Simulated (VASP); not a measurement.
# TaS2 (P6_3/mmc) in VASP: elastic constants with PBEsol+D3(BJ)

Aim: the elastic constants of TaS2 with PBEsol+D3(BJ).

Everything below comes from runs of VASP 6.6.1. Logs are shortened: lines on timing, memory, paths and dates and some standing lists are left out, and cuts for length are marked.

## (1) The crystal as given

It takes space group P6_3/mmc (No. 194, hexagonal). The conventional cell has a = 3.314 Å, b = 3.314 Å, c = 12.097 Å, α = 90.00°, β = 90.00°, γ = 120.00°. Ta (site symmetry -6m2) has 6 S at 2.47 Å as nearest neighbours. S (site symmetry 3m) has 3 Ta at 2.47 Å as nearest neighbours.

## (2) Elastic constants, PBEsol+D3(BJ)

POSCAR

```
TaS2
1.0
    3.3140000000      0.0000000000      0.0000000000
   -1.6570000000      2.8700081900      0.0000000000
    0.0000000000      0.0000000000     12.0970000000
Ta S
2 4
Direct
    0.0000000000      0.0000000000      0.2500000000
    0.0000000000      0.0000000000      0.7500000000
    0.3333333300      0.6666666700      0.1212000000
    0.6666666700      0.3333333300      0.6212000000
    0.3333333300      0.6666666700      0.3788000000
    0.6666666700      0.3333333300      0.8788000000
```

INCAR.step1

```
PREC     = Accurate       # precision mode
ENCUT    = 600            # plane-wave cutoff, eV
EDIFF    = 1E-8           # SCF threshold, eV
ISMEAR   = 0              # smearing method
SIGMA    = 0.02           # smearing width, eV
LREAL    = F              # projectors in reciprocal space
LASPH    = T              # aspherical terms in the spheres
NELM     = 60             # most SCF steps
ALGO     = Normal         # electronic algorithm
ISIF     = 3              # what is computed and relaxed
LWAVE    = F              # write WAVECAR
LCHARG   = F              # write CHGCAR
GGA      = PS             # functional
IVDW     = 12             # dispersion correction
IBRION   = 2              # ionic algorithm
NSW      = 40             # ionic steps
EDIFFG   = -0.002         # ionic threshold
```

INCAR.step2

```
PREC     = Accurate       # precision mode
ENCUT    = 600            # plane-wave cutoff, eV
EDIFF    = 1E-8           # SCF threshold, eV
ISMEAR   = 0              # smearing method
SIGMA    = 0.02           # smearing width, eV
LREAL    = F              # projectors in reciprocal space
LASPH    = T              # aspherical terms in the spheres
NELM     = 60             # most SCF steps
ALGO     = Normal         # electronic algorithm
ISIF     = 3              # what is computed and relaxed
LWAVE    = F              # write WAVECAR
LCHARG   = F              # write CHGCAR
GGA      = PS             # functional
IVDW     = 12             # dispersion correction
IBRION   = 6              # ionic algorithm
NFREE    = 2            
POTIM    = 0.015          # step
NSW      = 1              # ionic steps
```

KPOINTS

```
Automatic mesh
0
Gamma
  7 7 3
```

Potentials or basis: VASP PAW PBE potentials, release 64 (Ta_pv, S).

Command:

```console
cat potpaw_PBE.64/Ta_pv/POTCAR potpaw_PBE.64/S/POTCAR > POTCAR
cp INCAR.step1 INCAR
mpirun -np 1 vasp_std > vasp.out
cp CONTCAR POSCAR
cp INCAR.step2 INCAR
mpirun -np 1 vasp_std > vasp.out
```

OUTCAR:

```text
PREC = Accurate
   ENCUT = 600
   EDIFF = 1E-8
   ISMEAR = 0
   LREAL = F
   LASPH = T
   NELM = 60
   ISIF = 3
   GGA = PS
   IVDW = 12
   IBRION = 6
   NFREE = 2
   POTIM = 0.015
   NSW = 1
 IVDW          = 12

 ion  position               nearest neighbor table
   1  0.000  0.000  0.250-   3 2.44   5 2.44   3 2.44   5 2.44   3 2.44   5 2.44
   2  0.000  0.000  0.750-   4 2.44   6 2.44   4 2.44   6 2.44   4 2.44   6 2.44
   3  0.333  0.667  0.111-   1 2.44   1 2.44   1 2.44
   4  0.667  0.333  0.611-   2 2.44   2 2.44   2 2.44
   5  0.333  0.667  0.389-   1 2.44   1 2.44   1 2.44
   6  0.667  0.333  0.889-   2 2.44   2 2.44   2 2.44

  LATTYP: Found a hexagonal cell.
 ALAT       =     3.2597182117
 C/A-ratio  =     3.4560162068

  Lattice vectors:

 A1 = (   3.2597182117,   0.0000000000,   0.0000000000)
 A2 = (  -1.6298591059,   2.8229987823,   0.0000000000)
 A3 = (   0.0000000000,   0.0000000000,  11.2656389694)

Analysis of symmetry for initial positions (statically):
=====================================================================
 Subroutine PRICEL returns:
 Original cell was already a primitive cell.

 Routine SETGRP: Setting up the symmetry group for a
 hexagonal supercell.

 Subroutine GETGRP returns: Found 24 space group operations
 (whereof 12 operations were pure point group operations)
 out of a pool of 24 trial point group operations.

The static configuration has the point symmetry D_3d.
 The point group associated with its full space group is D_6h.

Analysis of symmetry for dynamics (positions and initial velocities):
=====================================================================
 Subroutine PRICEL returns:
 Original cell was already a primitive cell.

 Routine SETGRP: Setting up the symmetry group for a
 hexagonal supercell.

 Subroutine GETGRP returns: Found 24 space group operations
 (whereof 12 operations were pure point group operations)
 out of a pool of 24 trial point group operations.

The dynamic configuration has the point symmetry D_3d.
 The point group associated with its full space group is D_6h.

 Subroutine INISYM returns: Found 24 space group operations
 (whereof 12 operations are pure point group operations),
 and found     1 'primitive' translations

----------------------------------------------------------------------------------------

                                     Primitive cell

  volume of cell :     103.6684

  direct lattice vectors                    reciprocal lattice vectors
     3.259718212  0.000000000  0.000000000     0.306774983  0.177116619  0.000000000
    -1.629859106  2.822998782  0.000000000     0.000000000  0.354233238  0.000000000
     0.000000000  0.000000000 11.265638969     0.000000000  0.000000000  0.088765493

  length of vectors
     3.259718212  3.259718213 11.265638969     0.354233238  0.354233238  0.088765493

  position of ions in fractional coordinates (direct lattice)
     0.000000000  0.000000000  0.250000000
     0.000000000  0.000000000  0.750000000
     0.333333330  0.666666670  0.111487936
     0.666666670  0.333333330  0.611487936
     0.333333330  0.666666670  0.388512064
     0.666666670  0.333333330  0.888512064

  ion indices of the primitive-cell ions
   primitive index   ion index
                 1           1
                 2           2
                 3           3
                 4           4
                 5           5
                 6           6

----------------------------------------------------------------------------------------

 KPOINTS: Automatic mesh

[... 66 lines left out ...]
   POTIM  = 0.0150    time-step for ionic-motion
   TEBEG  =    0.0;   TEEND  =   0.0 temperature during run
   PSTRESS=    0.0 pullay stress
   NELECT =      46.0000    total number of electrons
   NUPDOWN=      -1.0000    fix difference up-down
   EMIN   =  10.00;   EMAX   =-10.00  energy-range for DOS
   EFERMI =   0.00;   METHOD = LEGACY
   ISMEAR =     0;   SIGMA  =   0.02  broadening in eV -4-tet -1-fermi 0-gaus
   EFERMI_NEDOS =   21; number of points for ismear=-14 and -15
   IALGO  =     38    algorithm
   IMIX   =      4    mixing-type and parameters
     AMIX     =   0.40;   BMIX     =  1.00
     AMIX_MAG =   1.60;   BMIX_MAG =  1.00
  volume/ion in A,a.u.               =      17.28       116.60
  Fermi-wavevector in a.u.,A,eV,Ry     =   1.248663  2.359631 21.213651  1.559159
  Thomas-Fermi vector in A             =   2.382739
   LORBIT       =      0    0 simple, 1 ext, 2 COOP (PROOUT), +10 PAW based schemes
   GGA     = PS    functional components
   LHFCALC =     F    Hartree Fock is set to
   AEXX    =    0.0000 exact exchange contribution
   IVDW    =    12    specifies the selected vdW correction
   LEPSILON=     F    determine dielectric tensor
   LRPA    =     F    only Hartree local field effects (RPA)
 finite differences with symmetry
 non-spin polarized calculation
 Gauss-broadening in eV      SIGMA  =   0.02
  energy-cutoff  :      600.00
  volume of cell :      103.67
 maximum number of plane-waves:      3513
 NGX is ok and might be reduce to    28
   NGX = 13   NGY = 13   NGZ = 45

--------------------------------------- Ionic step        1  -------------------------------------------

 number of electron      46.0000001 magnetization

 Free energy of the ion-electron system (eV)
  ---------------------------------------------------
  ext. energy  EPLUGINS =         0.00000000
  ---------------------------------------------------
  free energy    TOTEN  =       -49.17451346 eV

  energy without entropy =      -49.17220257  energy(sigma->0) =      -49.17335802

------------------------ aborting loop because EDIFF is reached ----------------------------------------

 Edisp (eV)   -2.50743

 E8    (eV) :    -1.6474
[... 117 lines left out ...]
  FREE ENERGIE OF THE ION-ELECTRON SYSTEM (eV)
  ---------------------------------------------------
  free  energy   TOTEN  =       -51.6646765768 eV

  energy  without entropy=      -51.6618370192  energy(sigma->0) =      -51.66325680

[... ionic steps 4 to 18 ...]

--------------------------------------- Ionic step       19  -------------------------------------------

 number of electron      46.0000000 magnetization

------------------------ aborting loop because EDIFF is reached ----------------------------------------
[... 83 lines left out ...]
--------------------------------------- Ionic step       21  -------------------------------------------

 number of electron      46.0000001 magnetization

 Free energy of the ion-electron system (eV)
  ---------------------------------------------------
  ext. energy  EPLUGINS =         0.00000000
  ---------------------------------------------------
  free energy    TOTEN  =       -49.17266135 eV

  energy without entropy =      -49.17024800  energy(sigma->0) =      -49.17145467

 E-fermi :   5.8440     XC(G=0): -11.3165

 val. band max:        5.8414975600   @ k =   0.1429   0.1429   0.0000
 cond. band min:       5.8539512223   @ k =   0.1429   0.1429   0.3333
 fundamental gap:      0.0124536623
 Fermi energy:         5.8440497174

 k-point     1 :       0.0000    0.0000    0.0000
  band No.  band energies     occupation
      1     -28.4428      2.00000
      2     -28.4394      2.00000
      3     -28.2820      2.00000
      4     -28.2820      2.00000
      5     -28.2779      2.00000
      6     -28.2779      2.00000
[... 626 lines left out ...]
  FREE ENERGIE OF THE ION-ELECTRON SYSTEM (eV)
  ---------------------------------------------------
  free  energy   TOTEN  =       -51.6802341879 eV

  energy  without entropy=      -51.6778208384  energy(sigma->0) =      -51.67902751

 INTERNAL STRAIN TENSORS FROM STRAINED CELLS
 ============================================

 INTERNAL STRAIN TENSOR FOR ION    1 for displacements in x,y,z  (eV/Angst):
          X           Y           Z          XY          YZ          ZX
  --------------------------------------------------------------------------------
  x    -0.00000    -0.00000    -0.00000    -1.05331    -0.00000    -0.00000
  y    -1.08084     1.32993     0.00000     0.00017    -0.00002     0.00007
  z    -0.00000    -0.00000    -0.00000    -0.00000     0.04348     0.00000

 INTERNAL STRAIN TENSORS FROM DISPLACED ATOMS
 ============================================

 INTERNAL STRAIN TENSOR FOR ION    1 for displacements in x,y,z  (eV/Angst):
          X           Y           Z          XY          YZ          ZX
  --------------------------------------------------------------------------------
  x     0.00000    -0.00000     0.00000    -0.40270     0.00000     0.00000
  y    -0.40270     0.40270     0.00000    -0.00000     0.00000     0.00000
  z    -0.00000     0.00000    -0.00000    -0.00000     0.00000     0.00000

 INTERNAL STRAIN TENSOR FOR ION    6 for displacements in x,y,z  (eV/Angst):
          X           Y           Z          XY          YZ          ZX
  --------------------------------------------------------------------------------
  x     0.00000     0.00000    -0.00000     0.83455     0.00000    -9.71164
  y     0.83455    -0.83455     0.00000     0.00000    -9.71164     0.00000
  z   -12.44252   -12.44252   -22.94188     0.00000     0.00000     0.00000

 Eigenvectors and eigenvalues of the dynamical matrix
 ----------------------------------------------------

   1 f  =   11.769355 THz    73.949038 2PiTHz  392.583422 cm-1    48.674119 meV
             X         Y         Z           dx          dy          dz
      0.000000  0.000000  2.816410     0.000000   -0.000000    0.000000
      0.000000  0.000000  8.449229    -0.000000   -0.000000   -0.000000
     -0.000000  1.881999  1.255983     0.000000   -0.000000    0.500000
      1.629859  0.941000  6.888802    -0.000000    0.000000   -0.500000
     -0.000000  1.881999  4.376837    -0.000000    0.000000   -0.500000
      1.629859  0.941000 10.009656     0.000000    0.000000    0.500000
[... 145 lines left out ...]
  18 f/i=    0.059643 THz     0.374751 2PiTHz    1.989491 cm-1     0.246665 meV
             X         Y         Z           dx          dy          dz
      0.000000  0.000000  2.816410    -0.000840    0.604737   -0.000000
      0.000000  0.000000  8.449229    -0.000840    0.604737   -0.000000
     -0.000000  1.881999  1.255983    -0.000360    0.259126   -0.000000
      1.629859  0.941000  6.888802    -0.000360    0.259126   -0.000000
     -0.000000  1.881999  4.376837    -0.000360    0.259126   -0.000000
      1.629859  0.941000 10.009656    -0.000360    0.259126   -0.000000

--------------------------------------------------------------------------------------------------------

 ELASTIC MODULI CONTR FROM IONIC RELAXATION (kBar)
 Direction    XX          YY          ZZ          XY          YZ          ZX
 --------------------------------------------------------------------------------
 XX        -741.1432   -464.8549  -1111.8269     -0.0000     -0.0000      0.0000
 YY        -464.8549   -741.1432  -1111.8269      0.0000      0.0000     -0.0000
 ZZ       -1111.8269  -1111.8269  -2050.0184      0.0000      0.0000     -0.0000
 XY          -0.0000      0.0000      0.0000   -138.1442     -0.0000     -0.0000
 YZ          -0.0000      0.0000      0.0000     -0.0000   -833.2489     -0.0000
 ZX           0.0000     -0.0000     -0.0000     -0.0000     -0.0000   -833.2487
 --------------------------------------------------------------------------------

 TOTAL ELASTIC MODULI (kBar)
 Direction    XX          YY          ZZ          XY          YZ          ZX
 --------------------------------------------------------------------------------
 XX        1630.3532    717.0193    -62.8492     -0.0000     -0.0000      0.0000
 YY         717.0193   1630.3532    -62.8492      0.0000      0.0000     -0.0000
 ZZ         -62.8492    -62.8492    727.7249      0.0000      0.0000     -0.0000
 XY          -0.0000      0.0000      0.0000    456.6669     -0.0000     -0.0000
 YZ          -0.0000      0.0000      0.0000     -0.0000    227.8890     -0.0000
 ZX           0.0000     -0.0000     -0.0000     -0.0000     -0.0000    227.8890
 --------------------------------------------------------------------------------
```

Run time: 22 min. Hardware: 1 thread of Intel Xeon 6975P-C (Granite Rapids), shared host; peak memory 0.55 GiB.

Results:

```
Relaxed volume                                          : 17.28 Å³/atom
Relaxed cell                                            : a = 3.260 Å, b = 3.260 Å, c = 11.266 Å, α = 90.00°, β = 90.00°, γ = 120.00°
Space group after relaxing (to 0.05 Å)                  : P6_3/mmc (No. 194)
Voigt bulk modulus                                      : 57 GPa
Highest phonon frequency at Γ, LO-TO splitting left out : 393 cm⁻¹
Dispersion energy per atom                              : -0.418 eV
```

The path:
```tsv
step	energy change (eV)	largest force (eV/Å)	pressure (GPa)	volume (Å³)
1	0.0000	0.0959	-4.63	115.06
2	0.0833	1.3126	8.23	106.08
3	-0.0548	0.4127	-0.15	111.48
4	-0.0757	0.1904	-0.22	110.30
5	-0.0783	0.0919	-0.25	109.73
6	-0.0983	0.1054	-0.05	108.59
7	-0.1382	0.1359	0.79	105.18
8	-0.0635	0.2178	3.85	98.35
9	-0.1402	0.2114	1.46	104.05
10	-0.1363	0.2356	2.30	101.90
11	-0.1415	0.2215	1.77	103.22
12	-0.1478	0.0447	-0.31	103.50
13	-0.1484	0.0158	0.17	103.44
14	-0.1486	0.0078	0.11	103.53
15	-0.1487	0.0010	0.04	103.62
16	-0.1487	0.0051	0.00	103.66
17	-0.1487	0.0055	-0.01	103.66
18	-0.1487	0.0033	0.00	103.67
19	-0.1487	0.0018	0.00	103.67
```

Final structure:
```
CELL_PARAMETERS angstrom
3.25972 0.00000 0.00000
-1.62986 2.82300 0.00000
0.00000 0.00000 11.26564
ATOMIC_POSITIONS crystal
Ta 0.00000 0.00000 0.25000
Ta 0.00000 0.00000 0.75000
S 0.33333 0.66667 0.11149
S 0.66667 0.33333 0.61149
S 0.33333 0.66667 0.38851
S 0.66667 0.33333 0.88851
```

Phonon frequencies in cm⁻¹ (negative: imaginary):
```csv
q point,frequencies
"(0.000, 0.000, 0.000)",-2 -2 0 32 32 69 239 239 244 244 248 248 254 254 367 380 387 393
```

Elastic tensor in Voigt notation (GPa, in the Cartesian axes of the cell as first typed):
```
163  72  -6   0   0   0
 72 163  -6   0   0   0
 -6  -6  73   0   0   0
  0   0   0  23   0   0
  0   0   0   0  23   0
  0   0   0   0   0  46
```

Clamped-ion elastic tensor (GPa):
```
237 118 105   0   0   0
118 237 105   0   0   0
105 105 278   0   0   0
  0   0   0 106   0   0
  0   0   0   0 106   0
  0   0   0   0   0  59
```

Caveat: the PAW data sets were made with another functional, which shifts forces and pressure a little. Spin-orbit coupling is left out, which matters for the levels of Ta.
